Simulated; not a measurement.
# BaO: equation of state with r2SCAN

BaO:

```xyz
2
Lattice="0.0000 2.7500 2.7500 2.7500 0.0000 2.7500 2.7500 2.7500 0.0000" Properties=species:S:1:pos:R:3 pbc="T T T"
Ba    0.0000    0.0000    0.0000
O     2.7500    2.7500    2.7500
```

* Program: an electronic-structure code
* Task: equation of state
* Functional: r2SCAN
* Potentials or basis: built-in PAW
* Cutoff: 500 eV
* Density cutoff: 2000 eV
* k mesh: 8 × 8 × 8
* Occupations: fermi-dirac, width 0.05 eV
* Spin: no spin polarisation

```json
{
  "Equilibrium volume": "21.30 Å³/atom",
  "Bulk modulus": "76 GPa",
  "Pressure derivative of the bulk modulus": "4.5"
}
```

Energy against volume, from the lowest point:
```
volume (Å³/atom)  energy (meV/atom)
          19.549              39.82
          19.965              22.23
          20.381              10.09
          20.797               2.85
          21.213               0.00
          21.629               1.08
          22.045               5.70
```

All runs of the series together: 16 s on 2 threads of AMD EPYC 7R43 64-Core Processor (Zen 3), with other jobs on the host.

Caveat: the PAW data sets were made with another functional, which shifts forces and pressure a little. Zero-point motion and thermal expansion aren't in these numbers.
